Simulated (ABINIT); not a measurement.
Runs of ABINIT 10.8.3 (patched build) on TiAu. Symmetry: Pmma, No. 51, orthorhombic system. The conventional cell has a = 4.615 Å, b = 2.955 Å, c = 4.948 Å, α = 90.00°, β = 90.00°, γ = 90.00°. Around Au (site symmetry mm2) lie 8 Ti at 2.83 to 2.90 Å and 4 Au at 2.89 to 2.96 Å. Ti (site symmetry mm2) is surrounded by 8 Au at 2.83 to 2.90 Å and 4 Ti at 2.91 to 2.96 Å. The cell is a database's computed one.

```tsv
level	potentials or basis	k mesh	cutoff (eV)	fine-grid cutoff	mesh quality	gap on the mesh (eV)	pressure (GPa)	largest force (eV/Å)
PBE	JTH PAW PBE v2.0	2 × 4 × 2	544	1088.46 eV	coarse	none	0.8	0.48
LDA	JTH PAW LDA v2.0	4 × 5 × 4	680	1278.94 eV	coarse	none	-9.7	0.36
PBEsol	JTH PAW PBE v2.0	4 × 5 × 4	544	1088.46 eV	coarse	none	-5.3	0.35
PBE	JTH PAW PBE v2.0	4 × 5 × 4	544	1088.46 eV	coarse	none	1.1	0.30
LDA	JTH PAW LDA v2.0	2 × 4 × 2	680	1278.94 eV	coarse	none	-10.0	0.52
PBEsol	JTH PAW PBE v2.0	5 × 7 × 5	544	1088.46 eV	not flagged	none	(a)	0.35
LDA	JTH PAW LDA v2.0	5 × 7 × 5	680	1278.94 eV	not flagged	none	-9.9	0.36
PBE	JTH PAW PBE v2.0	5 × 7 × 5	544	1088.46 eV	not flagged	none	0.9	0.30
PBEsol	JTH PAW PBE v2.0	2 × 4 × 2	544	1088.46 eV	coarse	none	-5.7	(b)
```

Alike in all rows: task single point; no spin polarisation; cell as given; smearing fermi-dirac 0.05 eV.

Q: Fill in the values left out.

A: (a) -5.5; (b) 0.54.

Caveats: some runs use coarse meshes; the PAW data sets were made with another functional, which shifts forces and pressure a little (some runs).

A k mesh can miss the band edges, and the runs leave out spin-orbit coupling on Au.

A gap of «none» marks a metal or a gap under the smearing width.

Wall time of the runs with 4 atoms in the input: PBEsol single point (3 runs), 68 s to 2.6 min each; PBE single point (3 runs), 54 s to 2.2 min each; LDA single point (3 runs), 70 s to 4.3 min each. They ran on one thread of Arm Neoverse V1. Launch command: `abinit run.abi > log 2>&1`. Each time covers all that its run computed. The hosts were shared with other jobs.
